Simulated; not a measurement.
## SrGaSnH: distorted cells

The calculation used DFT PBEsol, scalar-relativistic, plane waves, PAW.

Cutoff 420 eV; k points 9×9×8 on the computed 4-atom cell (Γ-centred); Gaussian smearing, width 0.05 eV; no spin polarisation.

Reference cell:

```
Sr Ga Sn H
1.0
     4.48290    0.00000    0.00000
    -2.24145    3.88231    0.00000
     0.00000    0.00000    5.19120
Sr Ga Sn H
1 1 1 1
Direct
  0.00000 0.00000 0.00000
  0.66667 0.33333 0.60060
  0.33333 0.66667 0.45210
  0.66667 0.33333 0.93660
```

Each variant moves atoms of this cell by the vectors given, if any (Å), and then applies a symmetric strain (tensor components, Cartesian axes). The reference cell isn't relaxed at this level. Energies are per atom at zero smearing, counted from the lowest variant. Pressure is positive in compression.

1. strain (xx yy zz yz xz xy, %) 1.70 1.70 0.19 0.00 0.00 0.00; moves: Sr1 (0.000, 0.000, 0.096); Ga2 (0.000, 0.000, -0.253); Sn3 (0.000, 0.000, 0.126); H4 (0.000, 0.000, 0.030)
2. strain (xx yy zz yz xz xy, %) 4.41 0.28 5.15 0.97 1.94 -0.34; moves: Sr1 (0.009, -0.021, 0.009); Ga2 (0.024, 0.015, -0.010); Sn3 (-0.028, -0.001, -0.024); H4 (-0.004, 0.006, 0.025)
3. strain (xx yy zz yz xz xy, %) 2.69 2.69 1.19 0.00 0.00 0.00; moves: Sr1 (0.000, 0.000, 0.096); Ga2 (0.000, 0.000, -0.010); Sn3 (0.000, 0.000, -0.070); H4 (0.000, 0.000, -0.016)
4. strain (xx yy zz yz xz xy, %) -4.38 -4.38 4.62 0.00 0.00 0.00; moves: Sr1 (0.000, 0.000, -0.062); Ga2 (0.000, 0.000, -0.069); Sn3 (0.000, 0.000, -0.125); H4 (0.000, 0.000, 0.256)

Problem. Order the variants by energy, lowest first.

Solution. 3 (0.0 meV/atom), 2 (24.5 meV/atom), 1 (26.6 meV/atom), 4 (32.0 meV/atom).

Problem. Order them by pressure, highest first.

Solution. 4 (0.32 GPa), 1 (-3.80 GPa), 3 (-4.57 GPa), 2 (-5.00 GPa).

Timing: 4 timed runs behind this (PBEsol single point; inputs of 4 atoms) needed 19 s to 1.8 min of wall time each, on one thread (processor not recorded). The program was a development build.
